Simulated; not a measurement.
**HgTe: dependence on the set of potentials**

Method: DFT r2SCAN, scalar-relativistic, plane waves. The atoms stay where they are, in a cell that isn't relaxed at these levels; pressure is positive in compression. Spin–orbit coupling is left out, which matters for the gaps of heavy elements.

```
Hg Te
1.0
     4.65544    0.00000    0.00000
    -2.32772    4.03173    0.00000
     0.00000    0.00000   10.42319
Hg Te
3 3
Direct
  0.31614 0.31614 0.00000
  0.00000 0.68386 0.66667
  0.68386 0.00000 0.33333
  0.48557 0.48557 0.50000
  0.00000 0.51443 0.16667
  0.51443 0.00000 0.83333
```

- Γ-centred k-mesh: 6×6×4
- occupation rule: Gaussian smearing, 0.02 eV
- spin treatment: unpolarised

| set of potentials | cutoff (eV) | gap on mesh (eV) | P (GPa) | largest force (eV/Å) |
| --- | --- | --- | --- | --- |
| PAW (default set) | 500 | 0.87 | -0.2 | 0.032 |
| PAW (harder set) | 690 | 0.87 | -0.1 | 0.033 |

What do the runs give for norm-conserving potentials?

They give:

```
         set of potentials cutoff (eV) gap on mesh (eV) P (GPa) largest force (eV/Å)
norm-conserving potentials         1230              0.87     -0.1                 0.035
```

This form isn't the usual stable structure of the compound.

Timing: 3 timed runs behind this (r2SCAN single point; inputs of 6 atoms) took 45 s to 3.7 min of wall time each, on one thread of virtual AMD Turin (Zen 5). Launch command: `dft run input.yaml --threads 1 --pin off --max-ram 2560MiB --backend cpu --events-out ev --progress --plain --runs-dir out`. The hosts were shared with other jobs. The program was a development build.
